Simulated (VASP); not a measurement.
The system is In2Si2O7.

```
CELL_PARAMETERS angstrom
3.31300 -4.30200 0.00000
3.31300 4.30200 0.00000
-1.05404 0.00000 4.58747
ATOMIC_POSITIONS crystal
In 0.30771 0.69229 0.00000
In 0.69229 0.30771 0.00000
Si 0.77970 0.77970 0.58990
Si 0.22030 0.22030 0.41010
O 0.39120 0.07840 0.21830
O 0.92160 0.60880 0.78170
O 0.60880 0.92160 0.78170
O 0.07840 0.39120 0.21830
O 0.60980 0.60980 0.28230
O 0.39020 0.39020 0.71770
O 0.00000 0.00000 0.50000
```

| Property | Result |
| --- | --- |
| Program | VASP 6.6.1 |
| Task | single point |
| Functional | PBEsol |
| Potentials or basis | VASP PAW PBE potentials, release 64 (In_d, Si, O) |
| Cutoff | 900 eV |
| k mesh | 7 × 7 × 7 |
| Occupations | gaussian, width 0.05 eV |
| Spin | no spin polarisation |

On this cell: pressure 3.4 GPa; largest force 0.340 eV/Å; band gap on the k mesh 3.01 eV, direct.

The same run follows on a disturbed copy (grid = ENCUT=900 k=7x7x7 ISMEAR=0 SIGMA=0.05 PREC=Accurate EDIFF=1e-08 LREAL=False ADDGRID=False LASPH=True; atoms moved at random, drawn with an rms of 0.1 Å):

```
In Si O
1.0
     3.31300   -4.30200    0.00000
     3.31300    4.30200    0.00000
    -1.05404    0.00000    4.58747
In Si O
2 2 7
Cartesian
  3.2787 1.7407 0.1139
  3.2698 -1.5960 -0.0322
  4.5018 0.0247 2.6887
  1.0950 -0.0783 1.7860
  1.3944 -1.2906 1.1040
  4.1963 -1.2865 3.6613
  4.3163 1.4435 3.5878
  1.3108 1.2112 0.9603
  3.7961 -0.0264 1.2709
  1.8385 -0.0384 3.1675
  -0.4467 -0.0005 2.2477
```

**Question.** What changes?

**Answer.** The energy moves by +197.6 meV/atom; pressure 10.8 GPa; largest force 12.596 eV/Å; band gap on the k mesh 2.39 eV, indirect (least direct gap 2.49 eV).

Forces on the atoms (eV/Å):
```
In   -0.079  -0.776  -0.987
In    1.213  -0.353   0.265
Si    3.368   0.519   1.761
Si   -4.089   7.377   6.170
O     1.867 -10.669  -6.430
O     0.732   0.172  -0.423
O    -1.501  -1.853  -1.081
O     0.909   4.131  -2.568
O    -0.722   0.669  -1.111
O     2.189   1.114   3.513
O    -3.890  -0.331   0.890
```

Stress tensor (GPa, compression positive):
```
 0.99 -1.13  2.57
-1.13 18.84  5.42
 2.57  5.42 12.45
```

Caveats: the PAW data sets were made with another functional, which shifts forces and pressure a little; spin-orbit coupling is left out, which moves the levels of the heavy elements; an odd mesh through Γ misses points on the zone boundary, where band edges often lie.

Time and hardware: of two timed runs behind this (PBEsol single point; inputs of 11 atoms), the shorter needed 20 min of wall time and the longer 24 min, on one MPI rank of AMD EPYC 9R45 (Zen 5) or Intel Xeon 6975P-C (Granite Rapids). Launch command: `mpirun -np 1 vasp_std > vasp.out`. The hosts were shared, so the times are rough.
